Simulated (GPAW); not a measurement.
Runs of GPAW 26.7.0 on CdS (Greenockite). It takes space group P6_3mc (No. 186, hexagonal). Conventional cell: a = 4.150 Å, b = 4.150 Å, c = 6.737 Å, α = 90.00°, β = 90.00°, γ = 120.00°. Cd (site symmetry 3m) is surrounded by 4 S at 2.53 to 2.54 Å. S (site symmetry 3m) has 4 Cd at 2.53 to 2.54 Å as nearest neighbours. 

| task | level | potentials or basis | spin | cell | k mesh | cutoff (eV) | smearing | eps inf used | optimizer | fmax | max steps | band path | mesh quality | gap on the mesh (eV) | pressure (GPa) | relaxed volume (Å³/atom) | largest force (eV/Å) |
| --- | --- | --- | --- | --- | --- | --- | --- | --- | --- | --- | --- | --- | --- | --- | --- | --- | --- |
| one-shot levels on a semilocal density | r2SCAN | GPAW PAW data sets (gpaw-data 1.2.1), pw | off | volume scaled by 1.08 | 4 × 4 × 2 | 400 | fermi-dirac 0.001 eV | 5.786 | - | - | - | - | coarse | 1.43 | - | - | - |
| relaxation of cell and atoms | PBEsol | PAW data sets generated in the run's folder for this functional, pw | off | relaxed | 5 × 5 × 3 | 600 | fermi-dirac 0.05 eV | - | FIRE | 0.01 eV/Å | 40 | - | not flagged | 1.08 | 0.0 | (b) | - |
| electron localisation function | AM05 | PAW data sets generated in the run's folder for this functional, pw | off | as given | 4 × 4 × 2 | 510 | fermi-dirac 0.01 eV | - | - | - | - | - | coarse | 1.16 | -0.8 | - | 0.05 |
| relaxation of cell and atoms | rSCAN+D3(BJ) | GPAW PAW data sets (gpaw-data 1.2.1), pw | off | relaxed | 5 × 5 × 3 | 600 | fermi-dirac 0.05 eV | - | BFGS | 0.01 eV/Å | 60 | - | not flagged | 1.63 | 0.0 | 24.79 | - |
| relaxation of cell and atoms | r2SCAN+D4 | GPAW PAW data sets (gpaw-data 1.2.1), pw | off | relaxed | 5 × 5 × 3 | 600 | fermi-dirac 0.05 eV | - | BFGS | 0.05 eV/Å | 40 | - | not flagged | 1.62 | 0.0 | 25.09 | - |
| band structure | WC | PAW data sets generated in the run's folder for this functional, pw | SOC, no magnetisation | as given | 5 × 5 × 3 | 600 | fermi-dirac 0.05 eV | - | - | - | - | GMKGALHA,LM,KH | not flagged | (a) | -1.1 | - | 0.06 |
| relaxation of cell and atoms | TPSS | GPAW PAW data sets (gpaw-data 1.2.1), pw | off | relaxed to 1 GPa | 5 × 5 × 3 | 600 | fermi-dirac 0.05 eV | - | LBFGS | 0.05 eV/Å | 100 | - | not flagged | 1.36 | 1.1 | - | 0.01 |
| band structure | PW91 | PAW data sets generated in the run's folder for this functional, pw | SOC, no magnetisation | as given | 5 × 5 × 3 | 600 | fermi-dirac 0.05 eV | - | - | - | - | GMKGALHA,LM,KH | not flagged | 1.12 | 1.6 | - | 0.06 |
| electron localisation function | WC | PAW data sets generated in the run's folder for this functional, pw | off | as given | 4 × 4 × 2 | 510 | fermi-dirac 0.01 eV | - | - | - | - | - | coarse | 1.01 | -1.3 | - | 0.05 |
| Born charges | AM05 | PAW data sets generated in the run's folder for this functional, pw | off | relaxed | 4 × 4 × 2 | 510 | fermi-dirac 0.01 eV | - | - | - | - | - | coarse | 1.18 | 0.0 | - | - |
| band structure | LDA | the program's PAW data sets (release 1.2.1) made for this functional, pw | SOC, no magnetisation | as given | 5 × 5 × 3 | 600 | fermi-dirac 0.05 eV | - | - | - | - | GMKGALHA,LM,KH | not flagged | 0.87 | -3.3 | - | 0.06 |

Q: Estimate the missing entries.

A: (a) 1.00; (b) 24.61.

Caveats: some runs use coarse meshes; the PAW data sets were made with another functional, which shifts forces and pressure a little (some runs); the real-space grid changes only in steps as the cell moves (some runs); the cutoff is short for stress and forces, so pressures can be off by a GPa or more (some runs); spin-orbit coupling was added after a scalar SCF, so levels and gaps hold it while energy, forces, pressure and moments don't (some runs); this program's spin-orbit splittings come out too wide for heavy elements (some runs); energy and the plain gap are those of the semilocal run (some runs); the hybrids' values are one shot on its orbitals and mesh (some runs).

A k mesh can miss the band edges, and rows without SOC leave out spin-orbit coupling on Cd.

Runs at the PBE level aren't shown here.

Run times: 11 timed runs behind this (inputs of 4 atoms) needed 15 s to 12 min of wall time each (median 5.1 min), on one thread of various Arm Neoverse and Intel Xeon processors. Of these: PW91 band structure, 2.9 min; LDA band structure, 5.1 min; WC band structure, 5.6 min; PBEsol cell relaxation, 6.2 min; rSCAN+D3(BJ) cell relaxation, 6.9 min; TPSS cell relaxation, 12 min. The times give a sense of scale, and aren't a controlled comparison. The hosts were shared with other jobs, which can slow a run.
